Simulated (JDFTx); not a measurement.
ScS under changes of volume

One of the cells (17.233 Å³/atom); the others are scaled copies at fixed shape and fractional positions:

```
CELL_PARAMETERS angstrom
0.00000 2.58300 2.58300
2.58300 0.00000 2.58300
2.58300 2.58300 0.00000
ATOMIC_POSITIONS crystal
Sc 0.50000 0.50000 0.50000
S 0.00000 0.00000 0.00000
```

| Quantity | Value |
| --- | --- |
| Program | JDFTx 1.7.0 (patched build) |
| Functional | LDA |
| Potentials or basis | PseudoDojo-SR-LDA-0.4.1-standard |
| Cutoff | 1061 eV |
| Density cutoff | 8490 eV |
| k mesh | 9 × 9 × 9 |
| Occupations | fermi-dirac, width 0.05 eV |
| Spin | no spin polarisation |

```tsv
volume (Å³/atom)	energy over the lowest point (meV/atom)	pressure (GPa)
16.199	2.84	2.7
16.544	0.00	0.0
16.889	2.49	-2.3
17.233	9.75	-4.4
17.578	?	?
17.923	36.69	-8.0
18.267	55.51	-9.5
```

Q: What does the run at 17.578 Å³/atom give?

A: Energy over the lowest point 21.30 meV/atom; pressure -6.3 GPa.

Worked out: A Birch-Murnaghan fit of order 3 (a polynomial in V^(-2/3)) to the other rows has its minimum at 16.55 Å³/atom with B0 = V·E''(V) = 118 GPa and B' = 4.2. It gives 21.29 meV/atom at 17.578 Å³/atom, against the run's 21.30, and -dE/dV = -6.3 GPa, against -6.3.

Energies are extrapolated to zero smearing.

Timing: 7 timed runs behind this (LDA equation of state; inputs of 2 atoms) took 71 to 81 s of wall time each (median 77 s), on one thread of Arm Neoverse V1. Launch command: `jdftx -c 1 -i ScS.in -o ScS.out`. The hosts were shared, so the times are rough.
